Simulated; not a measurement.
Crystal: YTe.

```
Te Y
1.0
     0.00000    3.04000    3.04000
     3.04000    0.00000    3.04000
     3.04000    3.04000    0.00000
Te Y
1 1
Direct
  0.00000 0.00000 0.00000
  0.50000 0.50000 0.50000
```

Program: an electronic-structure code. Alike in all runs: task band structure; potentials or basis built-in PAW; cell as given; k mesh 8 × 8 × 8; smearing fermi-dirac 0.05 eV. Hardware: 2 threads of Arm Neoverse V1 (shared host).

**Question.** Order these runs on this cell by their wall time, lowest first.
A. level r2SCAN; spin SOC, no magnetisation; cutoff (eV) 500
B. level PBEsol; spin SOC, no magnetisation; cutoff (eV) 420
C. level r2SCAN; spin off; cutoff (eV) 500

**Answer.** C (9.6 s), B (24 s), A (53 s).

Not every run made on this cell is shown here.
